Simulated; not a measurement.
# TaS2: stress in a strained cell

TaS2 is deformed so: equal xx and yy strain of +1 %. What stress and forces result, by LAPW, PAW and all-electron datasets made for the crystal?

Program: an electronic-structure code. Level of theory: DFT LDA, scalar-relativistic. These are calculated values, not measurements.

### Step 1. The structure to begin with

The structure is trigonal, space group R3m (No. 160). Conventional cell: a = 3.338 Å, b = 3.338 Å, c = 18.985 Å, α = 90.00°, β = 90.00°, γ = 120.00°. Ta (site symmetry 3m) is surrounded by 6 S at 2.47 Å. S (site symmetry 3m) has 3 Ta at 2.47 Å as nearest neighbours.

As a file:

```xyz
3
Lattice="1.6688 0.9635 6.3284 -1.6688 0.9635 6.3284 0.0000 -1.9270 6.3284" Properties=species:S:1:pos:R:3 pbc="T T T"
Ta    0.0000    0.0000    3.1658
S     0.0000    0.0000   11.0457
S     0.0000    0.0000    7.9443
```

Atoms are numbered in the order of the input: Ta1, S2, S3.

### Step 2. After the deformation

Space group R3m before, R3m after.

### Step 3. Full-potential LAPW

input.yaml

```yaml
crystal:
  lattice:
    - [1.685501146, 0.9731245403, 6.328413583]
    - [-1.685501146, 0.9731245403, 6.328413583]
    - [0.0, -1.9462490807, 6.328413583]
  atoms:
    - { symbol: Ta, position: [0.16674899, 0.16674899, 0.16674899] }
    - { symbol: S, position: [0.58180508, 0.58180508, 0.58180508] }
    - { symbol: S, position: [0.41844593, 0.41844593, 0.41844593] }
kpoints:
  mp_grid: { grid: [13, 13, 13] }
  band_path:
    path:
      - [0.0, 0.0, 0.0]
      - [-0.5, -0.5, -0.5]
      - [-0.5, -0.182430284, -0.817569716]
      - [-0.182430284, 0.182430284, -0.5]
      - [0.0, 0.0, -0.5]
      - [0.0, 0.0, 0.0]
      - [0.0, 0.341215142, -0.341215142]
      - [-0.341215142, 0.0, -0.658784858]
      - [-0.5, 0.0, -0.5]
    npoints: 5
scf:
  occupations: { method: fermi_dirac, width: 0.03 }
hamiltonian:
  xc: lda
  pseudopotentials: { kind: all_electron, lapw: { basis_error: 0.001 } }
output:
  forces: true
  stress: true
  eigenvalues: true
```

Launch:

```console
$ dft run input.yaml --threads 1 --pin off --max-ram 6144MiB --backend cpu --events-out ev --progress --plain --runs-dir out
```

Standard output:

```text
LAPW: plane waves up to 8.340 Å⁻¹, error target 1.0e-3 eV per atom; small_component_spin mean_spin; S in spheres of 1.064 Å, 14 of its electrons in bands, Dirac shells []; Ta in spheres of 1.424 Å, 37 of its electrons in bands, Dirac shells []
Engine: dft
Pseudopotentials: kind: all_electron
Pseudopotential: Ta, LAPW, valence charge 37, Koelling and Harmon's equation, gaussian nucleus
Pseudopotential: S, LAPW, valence charge 14, Koelling and Harmon's equation, gaussian nucleus
Functional definition: SPW92
  exchange = slater_x
  correlation = pw_c
Crystal: 3 atoms, lattice volume = 62.279 Å³
Basis set: ecut = 264.99678101111925 eV, 611 PW (Γ), FFT grids on a1−a3, a2−a3, a3, exchange–correlation at level 2
Bands: 39, of which v1, the nominal top of the filled ones, is band 33 counted from 1 (32 counted from 0)
Symmetry: 6 space group operations
Space group: R3m (ITA 160), of the structure as read, at distance tolerance 4.0e-5 Å
k-points: 231 of 2197 (time reversal used)
Non-local potential: Ta, projectors of the file, none
Non-local potential: S, projectors of the file, none
Initial density: superposition of atomic densities (chi_scale 0.1, normalization cell, long waves kept (reshape's long-wave potential 0.31 eV rms))
Initial wavefunctions: plane waves of lowest kinetic energy (no species holds an atomic orbital)
Functional: x = slater, c = lda
iter 1 solved again at ethr=2.14e-3 eV; its pass at ethr=1.00e-1 eV (dr2=1.39e0 eV) is discarded
SCF iter   1: F=—  HF=-445983.950126 eV  |F-HF|=—  |Δ(HF+E_count)|=         —  Δρ=4.14e-2  dr2=1.39e0  ethr=2.14e-3  ⟨swp⟩=2.0  Hψ=59663  notcnv=0
preconditioner: auto → LDOS  [metal: Δε(μ)=0.012 eV  Ē_g=16.067 eV  σ=0.030 eV  W_gap=0.10  n_scr=28 (ndim 8)  ℏωp=26.2 eV  f_vac=0.159  D(μ)=2.44/eV (n_scr^D=22)  β→1.0]
SCF iter   2: F=—  HF=-445983.568947 eV  |F-HF|=—  |Δ(HF+E_count)|=   3.81e-1  Δρ=2.14e-2  dr2=4.04e-1  ethr=2.14e-3  ⟨swp⟩=3.0  Hψ=30382  notcnv=0
SCF iter   3: F=—  HF=-445983.406932 eV  |F-HF|=—  |Δ(HF+E_count)|=   1.62e-1  Δρ=7.61e-3  dr2=5.92e-2  ethr=6.21e-4  ⟨swp⟩=3.0  Hψ=30280  notcnv=0
SCF iter   4: F=—  HF=-445983.346746 eV  |F-HF|=—  |Δ(HF+E_count)|=   6.02e-2  Δρ=4.22e-3  dr2=1.43e-2  ethr=9.11e-5  ⟨swp⟩=2.0  Hψ=27024  notcnv=0
iter 5 solved again at ethr=1.59e-6 eV; its pass at ethr=2.21e-5 eV (dr2=1.03e-3 eV) is discarded
SCF iter   5: F=—  HF=-445983.337029 eV  |F-HF|=—  |Δ(HF+E_count)|=         —  Δρ=1.17e-3  dr2=1.03e-3  ethr=1.59e-6  ⟨swp⟩=2.0  Hψ=44894  notcnv=0
the basis was enlarged: its passes take 311.2 KiB over the memory plan, 1 of 1 planned eigensolver slots
SCF iter   6: F=—  HF=-445983.336734 eV  |F-HF|=—  |Δ(HF+E_count)|=   2.95e-4  Δρ=2.87e-4  dr2=7.31e-5  ethr=1.58e-6  ⟨swp⟩=2.0  Hψ=25574  notcnv=0
SCF iter   7: F=—  HF=-445983.336722 eV  |F-HF|=—  |Δ(HF+E_count)|=   1.11e-5  Δρ=6.89e-5  dr2=2.50e-6  ethr=1.13e-7  ⟨swp⟩=2.0  Hψ=25574  notcnv=0
SCF iter   8: F=-445983.336723 eV  HF=-445983.336723 eV  |F-HF|=2.71e-8  |Δ(HF+E_count)|=   6.05e-7  Δρ=1.07e-5  dr2=4.78e-8  ethr=3.85e-9  ⟨swp⟩=2.6  Hψ=25717  notcnv=0
SCF 1 converged in 8 iterations: F = -445983.336723 eV  dr2 = 4.78e-8
NSCF: frozen V_eff on 41 k-points
SCF converged after 8 iterations
Free energy (F): -445983.336723 eV
Harris-Foulkes:  -445983.336723 eV  (|F-HF|=2.71e-8)
Internal energy: -445983.329206 eV  (E = F + TS)
E sigma→0 (E₀):  -445983.332965 eV
Entropy (-TS):   -0.007517 eV (-2.506 meV/atom)
Fermi energy:    10.613466 eV
--- Per-component energies (eV) ---
  E_band       = -4794.491546
  E_kinetic    = 495262.529291
  E_xc         = -9699.974147
  E_electrostatic = -931545.884350  (all electrons and nuclei)
  E_smearing   = -0.007517  (= −TS)
  E_closure    = 0.000000  (closes the sum)
  E_atoms      = -445959.951716  (free atoms, spherical and without spin; not in F)
  Σ components = -445983.336723   (vs F -445983.336723, Δ=0.00e0)
  Basis errors (estimates in eV, not in F): energy 4.4e-4 per atom: plane waves 4.0e-4 (2.4e-4 summed), levels above the bands 6.0e-118, relativity 5.7e-9, radial functions 3.8e-5, core shells 1.5e-6; eigenvalues (radial functions only) 1.4e-6; not estimated: angular momenta, meshes, grids; target (lapw.basis_error) 1.0e-3; muffin-tin radii S 1.064 Å, Ta 1.424 Å
--- Forces (eV/Å), atoms counted from 1 ---
  atom   1  Ta     0.00000000     0.00000000    -0.00741980
  atom   2  S      0.00000000     0.00000000    -0.45245973
  atom   3  S     -0.00000000    -0.00000000     0.45987434
  max |Σ_I F_I| component: 5.19e-6 eV/Å
--- Stress (GPa, compression-positive) ---
       -8.639151       0.000000      -0.000000
        0.000000      -8.639151      -0.000000
       -0.000000      -0.000000      -5.345245
  P = ⅓ Tr σ = -7.5412 GPa (-75.412 kbar)
--- Band table (eV; the first three rows and the last of 231) ---
  k-point 0: bands = ["-205.9426", "-205.9426", "-205.9295", "-205.9224", "-205.9224", "-193.3954", "-193.3903", "-139.1053", "-139.1053", "-139.1001", "-139.1001", "-139.0699", "-139.0651", "-57.3417", "-23.8479", "-23.7526", "-23.7526", "-9.2558", "-9.2281", "-9.2227", "-9.2227", "-9.2227", "-9.2117", "-9.2117", "-3.3038", "-1.5090", "4.7601", "8.1544", "8.1544", "9.2623", "9.2623", "10.2581", "11.3816", "13.7462", "13.7462", "13.9916", "13.9916", "14.9545", "18.3211"]
  k-point 1: bands = ["-205.9426", "-205.9426", "-205.9295", "-205.9224", "-205.9224", "-193.3954", "-193.3903", "-139.1053", "-139.1053", "-139.1001", "-139.1001", "-139.0699", "-139.0651", "-57.3411", "-23.8450", "-23.7684", "-23.7563", "-9.2548", "-9.2291", "-9.2236", "-9.2223", "-9.2215", "-9.2122", "-9.2118", "-3.2231", "-1.4914", "4.8635", "7.9081", "8.2291", "9.0012", "9.1306", "10.2911", "11.3588", "13.7255", "13.7822", "13.8964", "13.9620", "15.3844", "18.6967"]
  k-point 2: bands = ["-205.9426", "-205.9426", "-205.9295", "-205.9224", "-205.9224", "-193.3954", "-193.3903", "-139.1053", "-139.1053", "-139.1001", "-139.1001", "-139.0699", "-139.0651", "-57.3392", "-23.8369", "-23.8117", "-23.7663", "-9.2521", "-9.2317", "-9.2246", "-9.2211", "-9.2198", "-9.2135", "-9.2120", "-2.9926", "-1.4410", "5.1517", "7.3251", "8.4366", "8.4450", "8.8101", "10.2045", "11.1860", "13.4330", "13.8197", "13.8995", "14.3469", "16.3530", "19.3242"]
  k-point 230: bands = ["-205.9426", "-205.9426", "-205.9295", "-205.9224", "-205.9224", "-193.3954", "-193.3903", "-139.1053", "-139.1053", "-139.1001", "-139.1001", "-139.0699", "-139.0651", "-57.3411", "-23.8450", "-23.7684", "-23.7563", "-9.2548", "-9.2291", "-9.2236", "-9.2223", "-9.2215", "-9.2122", "-9.2118", "-3.0700", "-1.7753", "5.7081", "7.8873", "8.2086", "8.2209", "9.1678", "9.3482", "11.9533", "13.7372", "13.8183", "13.9463", "14.0001", "15.7167", "18.9075"]
```

Run time: 4.5 min. Hardware: 1 thread of Arm Neoverse V1, shared host; peak memory 0.97 GiB.

Read from it: pressure -7.54 GPa; no gap; largest force 0.460 eV/Å.

### Step 4. Frozen-core PAW

input.yaml

```yaml
crystal:
  lattice:
    - [1.685501146, 0.9731245403, 6.328413583]
    - [-1.685501146, 0.9731245403, 6.328413583]
    - [0.0, -1.9462490807, 6.328413583]
  atoms:
    - { symbol: Ta, position: [0.16674899, 0.16674899, 0.16674899] }
    - { symbol: S, position: [0.58180508, 0.58180508, 0.58180508] }
    - { symbol: S, position: [0.41844593, 0.41844593, 0.41844593] }
kpoints:
  mp_grid: { grid: [13, 13, 13] }
scf:
  occupations: { method: fermi_dirac, width: 0.03 }
hamiltonian:
  xc: lda
  pseudopotentials: { kind: paw }
output:
  forces: true
  stress: true
  eigenvalues: true
  efg: { contact_densities: true }
```

Launch:

```console
$ dft run input.yaml --threads 1 --pin off --max-ram 6144MiB --backend cpu --events-out ev --progress --plain --runs-dir out
```

Standard output:

```text
basis.fft_grid_basis auto: the FFT boxes are laid along the combinations [[1, 0, -1], [0, 1, -1], [0, 0, 1]] of the cell's own vectors, 3.371, 3.371 and 6.621 Å long. The dense box has 24×24×45 points. Along the cell's own vectors, as sized, it would have 45×45×45, 3.52 times as many. Of the 6 symmetry operations that the crystal satisfies within crystal.symmetry.tolerance (time reversal apart; of a slab, those that keep its plane) the dense box along the cell's own vectors carries 6, and the one as laid loses 4 of those. basis.fft_grid_basis: typed keeps the cell's own vectors: state it where this run's energies or levels are differenced outside the engine with another run's, or held beside a run that keeps those vectors.
Ta: output.efg is read without spin–orbit coupling, which moves field gradients at and beside such atoms by some per cent and up to a factor of two; PAW files take it under magnetization.noncollinear and magnetization.spin_orbit
[... 1 set-up line as earlier in the session ...]
Pseudopotentials: kind: paw
Pseudopotential: Ta, paw, valence charge 13, recommended cutoff 420 eV (normal)
Pseudopotential: S, paw, valence charge 6, recommended cutoff 420 eV (normal)
[... 3 set-up lines as earlier in the session ...]
Crystal: 3 atoms, lattice volume = 62.279 Å³
Basis set: ecut = 420 eV, 1227 PW (Γ), FFT grids on a1−a3, a2−a3, a3
Bands: 17, of which v1, the nominal top of the filled ones, is band 13 counted from 1 (12 counted from 0)
[... 2 set-up lines as earlier in the session ...]
k-points: 231 of 2197 (time reversal used)
Non-local potential: Ta, projectors of the file, l = 0: 3, l = 1: 2, l = 2: 2, l = 3: 1
Non-local potential: S, projectors of the file, l = 0: 2, l = 1: 2, l = 2: 2
PAW form: soft (Blöchl's): semilocal exchange-correlation on the pseudo side does not see the compensation charge
PAW frozen core: Ta, regenerated for the run's functional, and the local potential with it (the file was generated under x = pbe(κ = 0.804, μ = 0.2195149727645171), c = pbe(β = 0.06672455060314922))
PAW frozen core: S, regenerated for the run's functional, and the local potential with it (the file was generated under x = pbe(κ = 0.804, μ = 0.2195149727645171), c = pbe(β = 0.06672455060314922))
PAW one-centre angular grid: Ta, 590 points (default); XC on 64 Gauss nodes
PAW one-centre angular grid: S, 110 points (default); XC on 64 Gauss nodes
Initial density: superposition of atomic densities (neutral atoms: chi_scale 0, normalization atom), corrected by the library's trained network
Initial wavefunctions: pseudopotential atomic-orbital guess
[... 1 set-up line as earlier in the session ...]
SCF iter   1: F=—  HF=-11424.930302 eV  |F-HF|=—  |Δ(HF+E_count)|=         —  Δρ=7.63e-3  dr2=6.17e-2  ethr=1.77e-3  ⟨swp⟩=6.0  Hψ=22814  notcnv=0
preconditioner: auto → LDOS  [metal: Δε(μ)=0.024 eV  Ē_g=8.443 eV  σ=0.030 eV  W_gap=0.19  n_scr=16 (ndim 8)  ℏωp=19.4 eV  f_vac=0.031  D(μ)=2.47/eV (n_scr^D=22)  β→1.0]
SCF iter   2: F=—  HF=-11424.921861 eV  |F-HF|=—  |Δ(HF+E_count)|=   8.44e-3  Δρ=2.36e-3  dr2=1.89e-3  ethr=2.47e-4  ⟨swp⟩=2.0  Hψ=6575  notcnv=0  defer=21
SCF iter   3: F=—  HF=-11424.921680 eV  |F-HF|=—  |Δ(HF+E_count)|=   1.81e-4  Δρ=8.93e-4  dr2=1.59e-3  ethr=7.55e-6  ⟨swp⟩=2.0  Hψ=5451  notcnv=0  defer=21
SCF iter   4: F=—  HF=-11424.921408 eV  |F-HF|=—  |Δ(HF+E_count)|=   2.72e-4  Δρ=2.37e-4  dr2=3.96e-5  ethr=6.36e-6  ⟨swp⟩=2.0  Hψ=5217  notcnv=0  defer=21
SCF iter   5: F=—  HF=-11424.921402 eV  |F-HF|=—  |Δ(HF+E_count)|=   5.95e-6  Δρ=1.00e-4  dr2=7.96e-6  ethr=1.58e-7  ⟨swp⟩=2.0  Hψ=5875  notcnv=0  defer=21
SCF iter   6: F=—  HF=-11424.921400 eV  |F-HF|=—  |Δ(HF+E_count)|=   2.14e-6  Δρ=2.14e-5  dr2=3.32e-7  ethr=3.18e-8  ⟨swp⟩=2.0  Hψ=5683  notcnv=0  defer=21
SCF iter   7: F=-11424.921400 eV  HF=-11424.921400 eV  |F-HF|=2.31e-9  |Δ(HF+E_count)|=   1.13e-8  Δρ=3.88e-6  dr2=9.01e-9  ethr=4.00e-10  ⟨swp⟩=6.3  Hψ=17722  notcnv=0
SCF 1 converged in 7 iterations: F = -11424.921400 eV  dr2 = 9.01e-9
SCF converged after 7 iterations
Free energy (F): -11424.921400 eV
Harris-Foulkes:  -11424.921400 eV  (|F-HF|=2.31e-9)
Internal energy: -11424.913896 eV  (E = F + TS)
E sigma→0 (E₀):  -11424.917648 eV
Entropy (-TS):   -0.007504 eV (-2.501 meV/atom)
Fermi energy:    8.278404 eV
--- Per-component energies (eV) ---
  E_band       = -221.825405
  E_kinetic    = 578.796981
  E_local      = -1592.949425  (includes V_loc(G=0)·N_el)
  E_nonlocal   = 78.502799
  E_hartree    = 610.837876
  E_xc         = -408.853017
  E_vxc        = -378.909194  (∫ρ·V_xc dr)
  E_paw        = -9286.257331  (= ΣΔE_a)
  E_vpaw       = -128.940362  (= ΣTr[D̂ρ^β])
  E_aug_tail   = 0.000143  (compensation charges beyond the density's cutoff)
  E_ewald      = -1405.557220
  E_core_change = 0.565298  (= ΣΔE_core)
  E_smearing   = -0.007504  (= −TS)
  E_closure    = -0.000000  (closes the sum)
  Σ components = -11424.921400   (vs F -11424.921400, Δ=0.00e0)
--- Forces (eV/Å), atoms counted from 1 ---
  atom   1  Ta     0.00000000     0.00000000    -0.00756917
  atom   2  S      0.00000000     0.00000000    -0.45440833
  atom   3  S      0.00000000    -0.00000000     0.46199267
  max |Σ_I F_I| component: 1.52e-5 eV/Å
--- Stress (GPa, compression-positive) ---
       -8.687207       0.000000      -0.000000
        0.000000      -8.687207      -0.000000
        0.000000      -0.000000      -5.367869
  P = ⅓ Tr σ = -7.5808 GPa (-75.808 kbar)
--- PAW observables at the nuclei: V_zz in 10²¹ V/m², potentials from the cell's mean, atoms counted from 1 ---
  atom   1  Ta V_zz =   -16.685143   η = 0.0000   by run symmetry: allowed
            electrostatic potential = -14486.791138 V   contact ρ = 8123658.033624 e/Å³
  atom   2  S  V_zz =    -4.326846   η = 0.0000   by run symmetry: allowed
            electrostatic potential = -1636.357967 V   contact ρ = 19606.176483 e/Å³
  atom   3  S  V_zz =    -4.370848   η = 0.0000   by run symmetry: allowed
            electrostatic potential = -1636.352681 V   contact ρ = 19606.166705 e/Å³
--- Band table (eV; the first three rows and the last of 231) ---
  k-point 0: bands = ["-59.6925", "-26.1856", "-26.0935", "-26.0935", "-5.6437", "-3.8497", "2.4268", "5.8181", "5.8181", "6.9261", "6.9261", "7.9241", "9.0483", "11.4122", "11.4122", "11.6574", "11.6574"]
  k-point 1: bands = ["-59.6918", "-26.1827", "-26.1092", "-26.0971", "-5.5631", "-3.8321", "2.5301", "5.5717", "5.8927", "6.6650", "6.7945", "7.9574", "9.0254", "11.3911", "11.4478", "11.5622", "11.6278"]
  k-point 2: bands = ["-59.6900", "-26.1747", "-26.1525", "-26.1071", "-5.3326", "-3.7820", "2.8179", "4.9886", "6.1000", "6.1086", "6.4740", "7.8715", "8.8525", "11.0985", "11.4852", "11.5643", "12.0129"]
  k-point 230: bands = ["-59.6918", "-26.1828", "-26.1092", "-26.0971", "-5.4104", "-4.1152", "3.3752", "5.5509", "5.8723", "5.8845", "6.8316", "7.0122", "9.6213", "11.4029", "11.4842", "11.6124", "11.6660"]
```

Wall time 25 s (1 thread of Arm Neoverse V1, shared host); peak memory 0.56 GiB.

Result: pressure -7.58 GPa; no gap; largest force 0.462 eV/Å; Vzz Ta1 -16.69 (η = 0.00), S2 -4.33 (η = 0.00), S3 -4.37 (η = 0.00) (10²¹ V/m²).

[end of part 1 of 2]
